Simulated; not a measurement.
CuCl2:

```xyz
3
Lattice="-2.2549 2.2549 6.8599 2.2549 -2.2549 6.8599 2.2549 2.2549 -6.8599" Properties=species:S:1:pos:R:3 pbc="T T T"
Cu    0.0000    0.0000    0.0000
Cl    2.2549    0.0000    0.0000
Cl    0.0000    2.2549    0.0000
```

Measurements of this composition are mostly on another form, of space group No. 12.

| Property | Result |
| --- | --- |
| Program | unnamed code |
| Task | relaxation of cell and atoms |
| Functional | PBEsol |
| Potentials or basis | built-in PAW |
| Cutoff | 420 eV (not typed: the program's choice for these potentials) |
| k mesh | 8 × 8 × 8 |
| Occupations | fermi-dirac, width 0.05 eV |
| Spin | no spin polarisation |

At the start: volume 46.50 Å³/atom.

Task: How do energy, volume and symmetry change on relaxing?

Result: It ends after 6 steps and the volume is 45.22 Å³/atom (-2.8 %); space group I4/mmm (No. 139, to 0.05 Å).

Step by step:
| step | energy change (eV) | largest force (eV/Å) | volume (Å³) |
| --- | --- | --- | --- |
| 1 | 0.0000 | 0.0000 | 139.51 |
| 2 | -0.0119 | 0.0000 | 137.69 |
| 3 | -0.0163 | 0.0000 | 135.58 |
| 4 | -0.0163 | 0.0000 | 135.71 |
| 5 | -0.0164 | 0.0000 | 135.67 |
| 6 | -0.0160 | 0.0000 | 135.67 |

Final structure:
```xyz
3
Lattice="-2.2251 2.2251 6.8502 2.2251 -2.2251 6.8502 2.2251 2.2251 -6.8502" Properties=species:S:1:pos:R:3 pbc="T T T"
Cu    0.0000    0.0000    0.0000
Cl    2.2251    0.0000    0.0000
Cl    0.0000    2.2251    0.0000
```

Caveat: the plane-wave basis is chosen anew once the cell has moved, so the energies of steps on either side of that aren't comparable; an odd number of electrons without spin polarisation forces a metal; a magnetic or distorted state may lie lower; the run has no spin polarisation; the PAW data sets come from PBE, with cores solved anew for the run's functional, which leaves a small shift of forces and pressure.

Run time: the PBEsol cell relaxation behind this (3 atoms in its input) took 36 s on 2 threads of Intel Xeon Platinum 8259CL (Skylake/Cascade Lake), with a peak memory of 0.64 GiB. Command: `dft run input.yaml --threads 2 --pin off --max-ram 5632MiB --backend cpu --events-out ev --progress --plain --runs-dir out`. The host was shared, so the time is rough. The program was a development build.
